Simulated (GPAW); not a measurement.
# MnAu (P4/mmm) in GPAW: equation of state with r2SCAN

Aim: the equation of state of MnAu with r2SCAN.

All numbers are computed with GPAW 26.7.0; they aren't measurements. Logs are shortened: lines on timing, memory, paths and dates and some standing lists are left out, and cuts for length are marked. The log counts tension as positive stress, the text compression.

**1. Starting point**

The structure is tetragonal, space group P4/mmm (No. 123). Conventional cell: a = 3.189 Å, b = 3.189 Å, c = 3.310 Å, α = 90.00°, β = 90.00°, γ = 90.00°. Au (site symmetry 4/mmm) has 8 Mn at 2.80 Å and 4 Au at 3.19 Å as nearest neighbours. Mn (site symmetry 4/mmm) is surrounded by 8 Au at 2.80 Å and 4 Mn at 3.19 Å.

The cell comes from a database or a generator and needn't be the stable form of this composition.

**2. Equation of state, r2SCAN, collinear spin, ferromagnetic start**

Input file run.py:

```python
from ase import Atoms
from ase.eos import EquationOfState
from ase.io import Trajectory
from ase.units import GPa
from ase.parallel import parprint
from gpaw import GPAW, PW

atoms = Atoms(['Au', 'Mn'],
              cell=[[3.188725, 0.0, 0.0],
                    [0.0, 3.188725, 0.0],
                    [0.0, 0.0, 3.309863]],
              scaled_positions=[[0.0, 0.0, 0.0],
                                [0.5, 0.5, 0.5]],
              pbc=True)
atoms.set_initial_magnetic_moments([0.0, 4.0])

traj = Trajectory('eos.traj', 'w')
volumes, energies = [], []
for x in [0.94, 0.96, 0.98, 1.0, 1.02, 1.04, 1.06]:
    a = atoms.copy()
    a.set_cell(atoms.cell * x**(1 / 3), scale_atoms=True)
    calc = GPAW(mode=PW(600),
                xc='MGGA_X_R2SCAN+MGGA_C_R2SCAN',
                kpts={'size': (7, 7, 7), 'gamma': True},
                occupations={'name': 'fermi-dirac', 'width': 0.05},
                nbands=26,
                convergence={'density': 1e-05, 'energy': 1e-05},
                maxiter=150,
                txt=f'eos-{x:.2f}.txt')
    a.calc = calc
    energies.append(a.get_potential_energy(force_consistent=True))
    volumes.append(a.get_volume())
    p = -a.get_stress()[:3].mean() / GPa
    calc.write(f'eos-{x:.2f}.gpw')
    traj.write(a)
    parprint(f'{x:.2f} {volumes[-1]:10.4f} A^3 {energies[-1]:14.6f} eV {p:9.3f} GPa', flush=True)

v0, e0, B = EquationOfState(volumes, energies, eos='birchmurnaghan').fit()
parprint(f'V0 = {v0:.4f} A^3, E0 = {e0:.6f} eV, B0 = {B / GPa:.2f} GPa')
```

Potentials or basis: GPAW PAW data sets (gpaw-data 1.2.1), pw.

Command:

```bash
OMP_NUM_THREADS=1 mpirun -n 4 gpaw python run.py
```

What it wrote:

```text
__  _  _
 | _ |_)|_||  |
 |__||  | ||/\| - 26.7.0

Input parameters:
  mode=PW(ecut=600.0),
  convergence={'density': 1e-05, 'energy': 1e-05},
  kpts=MonkhorstPack(size=(7, 7, 7), gamma=True),
  maxiter=150,
  nbands=26,
  occupations=Occupations(name='fermi-dirac', width=0.05),
  xc=XC(name='MGGA_X_R2SCAN+MGGA_C_R2SCAN')

Diagonalizing LCAO Hamiltonian
Converting LCAO to pw mode
   .-------.
  /|       |
 * |       |
 | |  Mn   |
 | .-------.
 |/       /
 Au------*

Atoms  # Å, Bohr magnetons
|   | symbol |        x |        y |        z |    initial magnetic moments |
|---|--------|----------|----------|----------|-----------------------------|
| 0 |     Au | 0.000000 | 0.000000 | 0.000000 | ( 0.0000,  0.0000,  0.0000) |
| 1 |     Mn | 1.561815 | 1.561815 | 1.621148 | ( 0.0000,  0.0000,  4.0000) |

Unit cell  # Å
| periodic |        x |        y |        z |  lengths |    angles |
|----------|----------|----------|----------|----------|-----------|
|      yes | 3.123631 | 0.000000 | 0.000000 | 3.123631 | 90.000000 |
|      yes | 0.000000 | 3.123631 | 0.000000 | 3.123631 | 90.000000 |
|      yes | 0.000000 | 0.000000 | 3.242296 | 3.242296 | 90.000000 |

Number of symmetries: 16
Symmetry operations  # r_c * U_cc + t_c -> r_c
|    | kind |            matrix            |
|----|------|------------------------------|
|  0 |  E   |  1, 0, 0,  0, 1, 0,  0, 0, 1 |
|  1 |  σ   |  1, 0, 0,  0, 1, 0,  0, 0,-1 |
|  2 |  σ   |  1, 0, 0,  0,-1, 0,  0, 0, 1 |
|  3 |  C2  |  1, 0, 0,  0,-1, 0,  0, 0,-1 |
|  4 |  σ   |  0, 1, 0,  1, 0, 0,  0, 0, 1 |
|  5 |  C2  |  0, 1, 0,  1, 0, 0,  0, 0,-1 |
|  6 |  C4  |  0, 1, 0, -1, 0, 0,  0, 0, 1 |
|  7 |  S4  |  0, 1, 0, -1, 0, 0,  0, 0,-1 |
|  8 |  C4  |  0,-1, 0,  1, 0, 0,  0, 0, 1 |
|  9 |  S4  |  0,-1, 0,  1, 0, 0,  0, 0,-1 |
| 10 |  σ   |  0,-1, 0, -1, 0, 0,  0, 0, 1 |
| 11 |  C2  |  0,-1, 0, -1, 0, 0,  0, 0,-1 |
| 12 |  σ   | -1, 0, 0,  0, 1, 0,  0, 0, 1 |
| 13 |  C2  | -1, 0, 0,  0, 1, 0,  0, 0,-1 |
| 14 |  C2  | -1, 0, 0,  0,-1, 0,  0, 0, 1 |
| 15 |  i   | -1, 0, 0,  0,-1, 0,  0, 0,-1 |

BZ-sampling:
  Number of BZ points: 343
  Number of IBZ points: 40

  Monkhorst-Pack size: [7, 7, 7]
  Monkhorst-Pack shift: [0, 0, 0]

K-points  # in reciprocal-cell coordinates
|     |                                coordinates |     weight |
|-----|--------------------------------------------|------------|
|   0 | (  0.00000000,   0.00000000,   0.00000000) | 0.00291545 |
|   1 | (  0.00000000,   0.00000000,   0.14285714) | 0.00583090 |
|   2 | (  0.00000000,   0.00000000,   0.28571429) | 0.00583090 |
|   3 | (  0.00000000,   0.00000000,   0.42857143) | 0.00583090 |
|   4 | (  0.14285714,   0.00000000,   0.00000000) | 0.01166181 |
|   5 | (  0.14285714,   0.00000000,   0.14285714) | 0.02332362 |
|   6 | (  0.14285714,   0.00000000,   0.28571429) | 0.02332362 |
|   7 | (  0.14285714,   0.00000000,   0.42857143) | 0.02332362 |
|   8 | (  0.14285714,   0.14285714,   0.00000000) | 0.01166181 |
|   9 | (  0.14285714,   0.14285714,   0.14285714) | 0.02332362 |
| ... |                                            |            |
|  39 | (  0.42857143,   0.42857143,   0.42857143) | 0.02332362 |
[... 70 lines left out ...]
    |   3d |  5.000 |      -6.771 |    1.138 |
    |    d |        |      20.441 |    1.138 |

    Using partial waves for Mn as LCAO basis

Reference energy: -548112.359182  # eV

eigensolver:
  PPCG
  Converge bands: occupied
  niter=2

density mixing:
  MSR1-Mixer
  Pratt-step length: 0.05
  Maximum mixing coefficient: 0.75
  Old densities: 10
  SVD Regularization: 0.005
  Good broyden scale: 1.0
  Trust region scale: 1.0
  Backstep threshold: 4.0
  History deletion threshold: 6.0
  Fourier metric: weight=20.0, sigma=0.015

occupation numbers:
  Fermi-Dirac:
    width: 0.0500  # eV

poisson solver:
  ecut: 4800.0  # eV

xc functional:
  name: MGGA_X_R2SCAN+MGGA_C_R2SCAN with 2 nearest neighbor stencil

convergence criteria:
- Maximum integral of absolute [dens]ity change: 1e-05 electrons / valence electron
- Maximum [total energy] change in last 3 cyles: 1e-05 eV / valence electron
- Maximum integral of absolute [eigenst]ate change: 4e-08 eV^2 / valence electron
maximum number of iterations: 150

SCF iterations
|iter     | |      energy | eigst |  dens |  magmom |
|---------|-|-------------|-------|-------|---------|
|iter:   1| |  -38.875555 | -0.04 |       |  +4.0039|
|iter:   2| |  -34.989499 | -1.53 | -1.02 |  +4.0134|
|iter:   3| |  -34.587505 | -2.20 | -1.10 |  +4.0304|
|iter:   4| |  -34.529343 | -3.12 | -1.32 |  +4.0708|
|iter:   5| |  -34.555609 | -2.19 | -1.43 |  +4.2174|
|iter:   6| |  -34.575361 | -3.02 | -1.86 |  +4.3015|
|iter:   7| |  -34.578572 | -3.77 | -2.26 |  +4.3372|
|iter:   8| |  -34.578735 | -4.93 | -2.88 |  +4.3360|
|iter:   9| |  -34.578773c| -5.53 | -3.24 |  +4.3344|
|iter:  10| |  -34.578780c| -6.12 | -3.76 |  +4.3338|
|iter:  11| |  -34.578781c| -7.26 | -4.30 |  +4.3336|
|iter:  12| |  -34.578781c| -7.92c| -4.91 |  +4.3336|
|iter:  13| |  -34.578781c| -7.94c| -5.26c|  +4.3336|

Converged in 13 steps
Energy contributions relative to reference atoms: (reference = -548112.359182)

Energy contributions:
  Kinetic:          20.504266
  Coulomb:         -18.182826
  Zero:              0.331352
  External:          0.000000
  Xc:              -37.231057
  Entropy:          -0.001033
  Spinorbit:         0.000000
  ----------------------------
  Free energy:     -34.579297
  Extrapolated:    -34.578781

dipole moment: (-10.833302, -10.833302, -11.244853)  # |e|*Ang

Total magnetic moment: (0.000000, 0.000000, 4.333629)

Local magnetic moments
|        x |        y |        z |
|----------|----------|----------|
| 0.000000 | 0.000000 | 0.084971 |  # Au   0
| 0.000000 | 0.000000 | 4.058232 |  # Mn   1

Fermi level: 9.467
Eigenvalues  # (at kpt = [0.000, 0.000, 0.000])
| band index |      eig [eV] | occ [0-1] |      eig [eV] | occ [0-1] |
|------------|---------------|-----------|---------------|-----------|
|          0 |       -75.774 |     1.000 |       -69.933 |     1.000 |
|        ... |               |           |               |           |
|          5 |         2.374 |     1.000 |         2.820 |     1.000 |
|          6 |         2.397 |     1.000 |         2.840 |     1.000 |
|          7 |         4.459 |     1.000 |         5.052 |     1.000 |
|          8 |         4.459 |     1.000 |         5.052 |     1.000 |
|          9 |         4.679 |     1.000 |         5.233 |     1.000 |
|         10 |         6.292 |     1.000 |        10.943 |     0.000 |
|         11 |         6.485 |     1.000 |        11.127 |     0.000 |
|         12 |         7.353 |     1.000 |        12.164 |     0.000 |
|         13 |         7.411 |     1.000 |        12.164 |     0.000 |
|         14 |         7.411 |     1.000 |        12.173 |     0.000 |
|         15 |        15.263 |     0.000 |        15.705 |     0.000 |
|         16 |        16.465 |     0.000 |        16.943 |     0.000 |
|         17 |        16.465 |     0.000 |        16.943 |     0.000 |
|         18 |        21.829 |     0.000 |        23.848 |     0.000 |
|         19 |        23.448 |     0.000 |        25.112 |     0.000 |
|        ... |               |           |               |           |
|         25 |        35.466 |     0.000 |        36.125 |     0.000 |

No gap
No difference between direct/indirect transitions

Stress tensor  # eV/Ang^3
|         x |         y |         z |
|-----------|-----------|-----------|
| -0.064529 |  0.000000 |  0.000000 |
|  0.000000 | -0.064529 |  0.000000 |
|  0.000000 |  0.000000 | -0.035594 |

# Writing to eos-0.94.gpw (mode='')
```

eos-0.96.txt:

```text
SCF iterations
|iter     | |      energy | eigst |  dens |  magmom |
|---------|-|-------------|-------|-------|---------|
|iter:   1| |  -38.886068 | -0.05 |       |  +4.0039|
|iter:   2| |  -34.986317 | -1.53 | -1.02 |  +4.0156|
|iter:   3| |  -34.617699 | -2.21 | -1.10 |  +4.0512|
|iter:   4| |  -34.558058 | -3.11 | -1.32 |  +4.0925|
|iter:   5| |  -34.585599 | -2.18 | -1.43 |  +4.2336|
[... 56 lines left out ...]
|         25 |        34.899 |     0.000 |        35.522 |     0.000 |

No gap
No difference between direct/indirect transitions

Stress tensor  # eV/Ang^3
|         x |         y |         z |
|-----------|-----------|-----------|
| -0.041755 |  0.000000 |  0.000000 |
|  0.000000 | -0.041755 |  0.000000 |
|  0.000000 |  0.000000 | -0.014125 |

# Writing to eos-0.96.gpw (mode='')
```

It took 3.2 min on 4 MPI ranks of Arm Neoverse V2, shared host; peak memory 0.79 GiB.

Results:

| Quantity | Value |
| --- | --- |
| Equilibrium volume | 16.74 Å³/atom (rough: see the caveat) |
| Bulk modulus at fixed shape and positions | 134 GPa (rough) |

Energy against volume, from the lowest point:
```csv
volume (Å³/atom),energy (meV/atom)
15.818,23.84
16.154,9.14
16.491,1.51
16.827,0.00
17.164,4.08
17.500,12.94
17.837,25.98
```

Caveat: with these Cu and Au data sets, volumes or pressures lay over 1.5 % or 2 GPa off other programs in two to four cells of ten; the cell was scaled at fixed shape and fractional positions, which overstates the stiffness of a crystal with free parameters, most of all of layers and chains; the PAW data sets were made with another functional, which shifts forces and pressure a little.
